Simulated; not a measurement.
All cells below were computed with PBE (plane-wave PAW, no spin polarisation, atoms fixed as given).

Problem. Which of them gave these results: gap on the mesh 5.11 eV, pressure 1.2 GPa, largest force 0.00 eV/Å, largest positive Bader charge +0.90 e?
A.
NaScO2 (420 eV, 10×10×10 mesh on the cell that ran, as a rule the primitive one, fermi-dirac 0.1 eV)
Space group R-3m:H (No. 166). a = 3.167 Å, b = 3.167 Å, c = 16.277 Å, α = 90.00°, β = 90.00°, γ = 120.00°
```
atom  site  symmetry       x       y       z
  Na    3b       -3m  0.3333  0.6667  0.1667
  Sc    3a       -3m  0.0000  0.0000  0.0000
   O    6c        3m  0.0000  0.0000  0.2620
```
B.
Nb3Ir (420 eV, 5×5×5 mesh on the cell that ran, as a rule the primitive one, cold 0.0276 eV)
```cif
data_structure
_symmetry_space_group_name_H-M 'Pm-3n'
_symmetry_Int_Tables_number 223
_cell_length_a 5.1272
_cell_length_b 5.1272
_cell_length_c 5.1272
_cell_angle_alpha 90.000
_cell_angle_beta 90.000
_cell_angle_gamma 90.000
_cell_volume 134.78
loop_
_atom_site_label
_atom_site_type_symbol
_atom_site_symmetry_multiplicity
_atom_site_Wyckoff_symbol
_atom_site_fract_x
_atom_site_fract_y
_atom_site_fract_z
_atom_site_occupancy
Nb1 Nb 6 c 0.25000 0.00000 0.50000 1
Ir1 Ir 2 a 0.00000 0.00000 0.00000 1
```
C.
LiBr (420 eV, 8×8×8 mesh on the cell that ran, as a rule the primitive one, methfessel-paxton 0.1378 eV)
```cif
data_structure
_symmetry_space_group_name_H-M 'Fm-3m'
_symmetry_Int_Tables_number 225
_cell_length_a 5.4330
_cell_length_b 5.4330
_cell_length_c 5.4330
_cell_angle_alpha 90.000
_cell_angle_beta 90.000
_cell_angle_gamma 90.000
_cell_volume 160.37
loop_
_atom_site_label
_atom_site_type_symbol
_atom_site_symmetry_multiplicity
_atom_site_Wyckoff_symbol
_atom_site_fract_x
_atom_site_fract_y
_atom_site_fract_z
_atom_site_occupancy
Li1 Li 4 a 0.00000 0.00000 0.00000 1
Br1 Br 4 b 0.50000 0.00000 0.00000 1
```

Solution. C. The others gave Nb3Ir: no gap, 5.7 GPa; NaScO2: gap 3.77 eV, -0.8 GPa.

Origins: Nb3Ir, a known structure type with other elements, at an estimated volume; NaScO2, a database entry at a rescaled volume; LiBr, a known structure type with other elements, at an estimated volume.

Run times: 3 timed runs behind this (inputs of 2 to 8 atoms) needed 10 to 79 s of wall time each, on one thread (processor not recorded). The program was a development build.
